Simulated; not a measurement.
Wanted: the native input for a run.

- Task: relaxation of cell and atoms
- Functional: PBEsol
- Potentials or basis: built-in PAW
- Cutoff: 420 eV (not typed: the program's choice for these potentials)
- k mesh: 9 × 9 × 9
- Occupations: fermi-dirac, width 0.05 eV
- Spin: collinear spin, ferromagnetic start
- Starting moments: [0.0, 0.0, 0.0, 1.0, 1.0] μB
- Target pressure: 10 GPa
- Target pressure (GPa): 10

Crystal: SrNi2As2.

```xyz
5
Lattice="-2.0366 2.0366 5.4956 2.0366 -2.0366 5.4956 2.0366 2.0366 -5.4956" Properties=species:S:1:pos:R:3 pbc="T T T"
Sr    0.0000    0.0000    0.0000
As    0.0000    0.0000    3.8989
As    0.0000    0.0000    7.0923
Ni    2.0366    0.0000    2.7478
Ni    0.0000    2.0366    2.7478
```

The cell is a database's computed one.

These files were run (other wordings do the same):

input.yaml

```yaml
crystal:
  lattice:
    - [-2.0366277325, 2.0366277325, 5.4956000884]
    - [2.0366277325, -2.0366277325, 5.4956000884]
    - [2.0366277325, 2.0366277325, -5.4956000884]
  atoms:
    - { symbol: Sr, position: [0.0, 0.0, 0.0] }
    - { symbol: As, position: [0.35472677, 0.35472677, 0.0] }
    - { symbol: As, position: [0.64527323, 0.64527323, 0.0] }
    - { symbol: Ni, position: [0.25, 0.75, 0.5], spin: 1.0 }
    - { symbol: Ni, position: [0.75, 0.25, 0.5], spin: 1.0 }
hamiltonian:
  xc: pbesol
  pseudopotentials: { kind: paw }
magnetization:
  spin_polarized: true
kpoints:
  mp_grid: { grid: [9, 9, 9] }
scf:
  occupations: { method: fermi_dirac, width: 0.05 }
output:
  forces: true
  stress: true
  eigenvalues: true
relax:
  f_tol: 0.01
  max_steps: 40
  cell: { stress_tol: 0.05, p_target: 10.0 }
```

Potentials or basis: built-in PAW.

Launch:

```bash
$ dft run input.yaml --threads 2 --pin off --max-ram 5632MiB --backend cpu --events-out ev --progress --plain --runs-dir out
```

Results of the run:

| Item | Value |
| --- | --- |
| Relaxed volume | 15.60 Å³/atom |
| Relaxed cell | a = 5.623 Å, b = 5.623 Å, c = 5.623 Å, α = 138.25°, β = 138.25°, γ = 60.52° |
| Space group after relaxing (to 0.05 Å) | I4/mmm (No. 139) |
| Energy change on relaxing (the enthalpy is what falls) | +29.6 meV/atom |
| Ionic steps | 8 |
| Pressure after relaxing | 10.0 GPa |
| Band gap on the k mesh | none (metal or under the smearing width) |
| Net moment | 0.00 μB per cell |
| Absolute moment | 0.00 μB per cell |

Caveat: the plane-wave basis is chosen anew once the cell has moved, so the energies of steps on either side of that aren't comparable; the PAW data sets come from PBE, with cores solved anew for the run's functional, which leaves a small shift of forces and pressure; the starting moments weren't kept.

It took 3.6 min on 2 threads of Arm Neoverse V2, on a shared host, peak memory 0.73 GiB.
